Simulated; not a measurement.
The calculation used DFT PBE, scalar-relativistic, plane waves, PAW. All cells share a 420 eV cutoff and Γ-centred k meshes spaced at most about 0.3 Å⁻¹ (about 0.25 or finer for metals, 2π included). No spin polarisation in the final relaxations.

Temperature and zero-point effects are left out.

Two forms of InSe were relaxed alike.

A.

Space group R3m:H (No. 160). a = 4.089 Å, b = 4.089 Å, c = 27.605 Å, α = 90.00°, β = 90.00°, γ = 120.00°
```json
{"atom": "In", "site": "3a", "symmetry": "3m", "x": "0.0000", "y": "0.0000", "z": "0.0049"}
{"atom": "In", "site": "3a", "symmetry": "3m", "x": "0.0000", "y": "0.0000", "z": "0.1073"}
{"atom": "Se", "site": "3a", "symmetry": "3m", "x": "0.3333", "y": "0.6667", "z": "0.2922"}
{"atom": "Se", "site": "3a", "symmetry": "3m", "x": "0.6667", "y": "0.3333", "z": "0.1534"}
```

B.

Space group Fm-3m (No. 225). a = 5.925 Å, b = 5.925 Å, c = 5.925 Å, α = 90.00°, β = 90.00°, γ = 90.00°
```
atom  site  symmetry       x       y       z
  In    4a      m-3m  0.0000  0.0000  0.0000
  Se    4b      m-3m  0.5000  0.0000  0.0000
```

Question: Which form is favoured at zero pressure, and by what margin per atom?

Answer: A is lower, by 91 meV/atom. A has space group R3m (No. 160), 33.3 Å³/atom and a gap of 0.70 eV on its mesh; B has the rock salt type, space group Fm-3m (No. 225), 26.0 Å³/atom and no gap. Counting Se atoms around In (those within 1.25 times the shortest such distance or 1.15 times the sum of covalent radii, 1.27 where that leaves under three), A has In 3 and B has In 6. Origin: A is a cell from COD that may be a prediction, relaxed; B was invented.

Weakly bound directions are ill-defined at this level, which has no dispersion term (R3m), and this can change margins and order among such cells. Kohn–Sham gaps at this level usually fall short of measured ones. In Fm-3m an odd number of electrons in the primitive cell allows no gap without spin; a larger cell or a magnetic state could open one. Cells relaxed within their symmetry can be saddle points.

The layered form A wins because it gives indium's odd electron a partner. With selenium taking two electrons, each indium is formally divalent and keeps one 5s-derived electron. In A, the coordinates place two indium atoms directly above one another within a layer, close enough for a covalent In–In bond. This bond and three In–Se contacts complete a roughly tetrahedral environment, and the paired electrons leave a gap. Rock salt B has more In–Se contacts but no such dimers, so the odd electron enters a partly filled band of In s–Se p antibonding character. The extra contacts evidently don't make up for the lost pairing.

The relaxed c axis of A is clearly longer than that measured for layered InSe, probably because the missing dispersion attraction leaves the layers too far apart. Part of the volume difference is therefore likely artificial. Even so, the denser packing of B suggests that compression would favour it, in line with the known high-pressure rock salt phase, though these zero-pressure results don't fix a transition pressure.

Time and hardware: of two of the runs behind this (PBE cell relaxation; inputs of 2 to 4 atoms), the shorter took 32 s of wall time and the longer 3.2 min, on one thread of Intel Xeon Platinum 8375C (Ice Lake). Launch command: `dft run input.yaml --threads 1 --pin off --max-ram 2560MiB --backend cpu --events-out ev --progress --plain --runs-dir out`. The hosts were shared with other jobs. The program was a development build.
